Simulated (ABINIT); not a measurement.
Crystal: BiTeBr.

```
CELL_PARAMETERS angstrom
4.30963 0.00000 0.00000
-2.15481 3.73224 0.00000
0.00000 0.00000 6.80777
ATOMIC_POSITIONS crystal
Bi 0.00000 0.00000 0.00615
Te 0.33333 0.66667 0.26093
Br 0.66667 0.33333 0.73292
```

The cell is a database's computed one.

Base run:

| Item | Value |
| --- | --- |
| Program | ABINIT 10.8.3 (patched build) |
| Functional | PBEsol |
| Potentials or basis | PseudoDojo NC SR PBEsol v0.4.1 standard |
| Cutoff | 1088 eV |
| k mesh | 7 × 7 × 4 |
| Occupations | fermi-dirac, width 0.05 eV |
| Spin | no spin polarisation |

Its results: band gap on the k mesh 1.22 eV, direct; pressure -1.0 GPa; largest force 0.111 eV/Å.

Q: The run is repeated on the same cell with these changes: functional from PBEsol to LDA; potentials or basis from PseudoDojo NC SR PBEsol v0.4.1 standard to JTH PAW LDA v2.0; cutoff from 1088 eV to 816 eV; valence electrons from 38 to 28. What comes out?

A: Band gap on the k mesh 1.16 eV, direct; pressure -2.3 GPa; largest force 0.182 eV/Å.

Caveats: spin-orbit coupling is left out, which as a rule narrows the gap of such compounds by several tenths of an eV; this functional lacks dispersion, which binds the layers, so the pressure and a relaxed spacing across them are unreliable (some runs).

A k mesh can miss the band edges.

Not every run made on this cell is shown here.

Wall times with 3 atoms in the input: LDA band structure, 74 s; PBEsol band structure, 1.7 min. They ran on 4 MPI ranks of Intel Xeon 6975P-C (Granite Rapids). Launch command: `mpirun --bind-to none -np 4 abinit run.abi > log 2>&1`. This isn't a like-for-like benchmark. The hosts were shared with other jobs.
